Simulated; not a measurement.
Trial inputs on ScAs

All trials start from this input:

```yaml
crystal:
  lattice:
    - [0.0, 2.7411273886, 2.7411273886]
    - [2.7411273886, 0.0, 2.7411273886]
    - [2.7411273886, 2.7411273886, 0.0]
  atoms:
    - { symbol: Sc, position: [0.0, 0.0, 0.0] }
    - { symbol: As, position: [0.5, 0.5, 0.5] }
basis:
  ecutwfc: 420
kpoints:
  mp_grid: { grid: [8, 8, 8] }
hamiltonian:
  xc: pbe
scf:
  occupations: { method: gaussian, width: 0.1 }
output:
  forces: true
  stress: true
  eigenvalues: true
```

Command:

```bash
dft run input.yaml --threads 1 --pin off --max-ram 1331MiB --backend cpu --events-out ev --progress --plain --runs-dir out
```

The run converges in 6 SCF iterations on 29 irreducible k-points: pressure 0.10 GPa, no gap.

These settings were drawn at random to show what each does; none of the numbers is a converged property of the crystal. Each trial's input is given as a difference from the reference's; energies are extrapolated to zero smearing where there is one, and pressure is positive in compression. Charged cells sit in a uniform background, and their pressures hang on that convention.

Problem. Trial 1:

```diff
 basis:
-  ecutwfc: 420
+  ecutwfc: "18 Ha"
 kpoints:
-  mp_grid: { grid: [8, 8, 8] }
+  mp_grid: { grid: [6, 6, 6] }
 hamiltonian:
-  xc: pbe
+  xc: revpbe
+  dispersion: none
 scf:
-  occupations: { method: gaussian, width: 0.1 }
+  occupations: { method: tetrahedron_uncorrected }
+  lower_state_search: standard
+relax:
+  adjacent_minimum: "off"
+  f_tol: 0.08
+  max_steps: 5
+  cell: {}
```

What happens?

Solution. The relaxation ends after 5 steps and 27 SCF iterations, 3.91 meV per atom in free energy under its start, at 21.16 Å³/atom: pressure 0.00 GPa, no gap. It warns that the printed bands weren't solved further after the SCF; that forces under tetrahedra are unreliable.

Problem. Trial 2:

```diff
+total_charge: 1
 basis:
+  ecutrho_ratio: 2
 scf:
+  mixing: { algorithm: broyden, preconditioner: local_kerker }
+  max_iter: 82
 output:
+  efg: {}
```

What does the program give?

Solution. The run converges in 9 SCF iterations on 29 irreducible k-points: pressure 18.85 GPa (with the neutralising background of the charged cell), no gap. It warns that the density cutoff lies under the recommended one.

Problem. Trial 3:

```diff
 basis:
-  ecutwfc: 420
+  ecutwfc: 180
 scf:
-  occupations: { method: gaussian, width: 0.1 }
+  occupations: { method: methfessel_paxton, width: "0.01 Ry" }
+  max_iter: 60
```

How does this run end?

Solution. The run converges in 7 SCF iterations on 29 irreducible k-points: energy 6.89 eV per atom above the reference, pressure -1.94 GPa (unreliable at so low a cutoff), no gap. It warns that the cutoff lies under the recommended one, 420 eV for these potentials.

Problem. Trial 4:

```diff
 basis:
-  ecutwfc: 420
+  ecutwfc: 200
 scf:
+  mixing: { algorithm: anderson, globalisation: backtrack }
+  max_iter: 69
+accuracy: medium
```

What does the program give?

Solution. The run converges in 8 SCF iterations on 29 irreducible k-points: energy 3.50 eV per atom above the reference, pressure -1.26 GPa (unreliable at so low a cutoff), no gap. It warns that the cutoff lies under the recommended one, 420 eV for these potentials.

Problem. Trial 5:

```diff
+total_charge: -1
 hamiltonian:
+  hubbard:
+    sites: [{ species: Sc, l: d, u_eff: 2.1 }]
+    projectors: ortho-atomic
 scf:
+  max_iter: 100
```

What happens?

Solution. The run converges in 9 SCF iterations on 29 irreducible k-points: pressure -13.95 GPa (with the neutralising background of the charged cell), no gap. It warns that the count of filled bands differs between k-points. Under a U the state reached may not be the lowest.

Problem. Trial 6 (origin moved):

```diff
 crystal:
   atoms:
-    - { symbol: Sc, position: [0.0, 0.0, 0.0] }
-    - { symbol: As, position: [0.5, 0.5, 0.5] }
+    - { symbol: Sc, position: [0.831, 0.917, 0.729] }
+    - { symbol: As, position: [1.331, 1.417, 1.229] }
 basis:
-  ecutwfc: 420
+  ecutwfc: 210
+  xc_grid: 1
 scf:
+  convergence: { dr2_threshold: "1e-2 eV" }
```

What does the program give?

Solution. The run converges in 6 SCF iterations on 29 irreducible k-points: energy 2.46 eV per atom above the reference, pressure -0.01 GPa (unreliable at so low a cutoff), no gap. It warns that the cutoff lies under the recommended one, 420 eV for these potentials; that the SCF threshold is loose for the forces; that the SCF threshold is loose for the stress.

Problem. Trial 7:

```diff
+total_charge: 2
 basis:
-  ecutwfc: 420
+  ecutwfc: 320
+  ecutrho_ratio: 6
 kpoints:
-  mp_grid: { grid: [8, 8, 8] }
+  mp_grid: { grid: [6, 6, 6], shift: [0.81, 0.08, 0.12] }
 output:
+  dos: { projected: true }
```

What happens?

Solution. The run converges in 9 SCF iterations on 216 irreducible k-points: pressure 39.22 GPa (with the neutralising background of the charged cell), no gap. It warns that the cutoff lies under the recommended one, 420 eV for these potentials; that the mesh lowers the symmetry.

Problem. Trial 8 (volume scaled):

```diff
 crystal:
   lattice:
-    - [0.0, 2.7411273886, 2.7411273886]
-    - [2.7411273886, 0.0, 2.7411273886]
-    - [2.7411273886, 2.7411273886, 0.0]
+    - [0.0, 2.9047685878, 2.9047685878]
+    - [2.9047685878, 0.0, 2.9047685878]
+    - [2.9047685878, 2.9047685878, 0.0]
-basis:
-  ecutwfc: 420
+basis: {}
 kpoints:
-  mp_grid: { grid: [8, 8, 8] }
+  mp_grid: { grid: [1, 2, 6] }
 hamiltonian:
-  xc: pbe
+  xc: rpbe
 scf:
-  occupations: { method: gaussian, width: 0.1 }
+  occupations: { method: gaussian, width: 0.058 }
+  algorithm: density_mixing
+  max_iter: 72
+relax:
+  adjacent_minimum: "off"
+  f_tol: 0.06
+  max_steps: 30
```

What does the program give?

Solution. The relaxation ends after 1 step and 7 SCF iterations, 0.00 meV per atom in free energy under its start, at 24.51 Å³/atom: pressure -3.60 GPa, no gap. It warns that the SCF threshold is loose for the stress; that the mesh lowers the symmetry.

Wall times with 2 atoms in the input: PBE single point (6 runs), 1.7 to 15 s each; RPBE relaxation, 2.5 s; PBE+U single point, 4.5 s; revPBE cell relaxation, 9.1 s. They ran on one thread (processor not recorded). Each time covers all that its run computed. The program was a development build.
